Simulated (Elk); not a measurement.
## SrO: interstitial charge against volume per atom

All results are calculated (Elk 11.2.3 patched). All-electron APW+lo DFT of a crystal at fixed atoms; charges and moments inside the muffin-tin spheres and between them, moments signed along the start.

Cell of the first row (space group Fm-3m, No. 225):
```
SrO
1.0
      0.0000     2.5173     2.5173
      2.5173     0.0000     2.5173
      2.5173     2.5173     0.0000
Sr O
1 1
Direct
  0.00000 0.00000 0.00000
  0.50000 0.50000 0.50000
```

Settings of every row: method all-electron APW+lo; functional PBE; relativity scalar; k mesh 9x9x9; filling fermi-dirac; smearing width 0.0136 eV; radius times cutoff 8; density cutoff 16 1/bohr; wave l max 10; potential l max 7; inner l max 3; radial mesh scale 2; empty states per atom 8; radial step 4; loop limit 120; point nuclei yes; added local orbitals Sr d.

Atom:
```
element  start moment (sign of the seed field)  sphere radius (Å)
     Sr                                      0             1.3759
      O                                      0             0.9525
```

```
row  volume per atom (Å³)  interstitial charge (electrons)
  1                15.952                           2.1610
  2                16.292                           2.1936
  3                16.631                           2.2243
  4                16.801                           2.2390
  5                16.971                           2.2532
  6                 17.14                           2.2670
  7                 17.31                           2.2804
  8                17.649                                ?
  9                17.989                           2.3303
```

Question: what interstitial charge should row 8 give?

Worked fit of interstitial charge. Take t = volume per atom − 17, in Å³. The shown rows have t = -1.048, -0.708, -0.369, -0.199, -0.029, 0.14, 0.31, 0.989. Least squares give interstitial charge = 2.25564 + 0.082601 × t − 0.007262 × t² electrons; a straight line predicts inner rows, each left out in turn, worse (root mean square 0.0023 against 0.00013 electrons). The rows lie off it by -0.0001, 0.0001, 0.0001, 0.0001, 0.0000, -0.0001, -0.0001, 0.0001. The withheld row has t = 0.649, so the fit gives 2.25564 + 0.082601 × (0.649) − 0.007262 × (0.649)² = 2.3062 electrons.

The calculation gave 2.3061 electrons. The fit lies 0.0001 electrons (0.059 % of the column's range) above it, one unit of the last digit.

Timing: 9 timed runs behind this (inputs of 2 atoms) took 20 to 32 s of wall time each (median 30 s), on one thread of Arm Neoverse N1 or Arm Neoverse V1. Launch command: `OMP_NUM_THREADS=1 elk`. The hosts were shared with other jobs, which can slow a run.
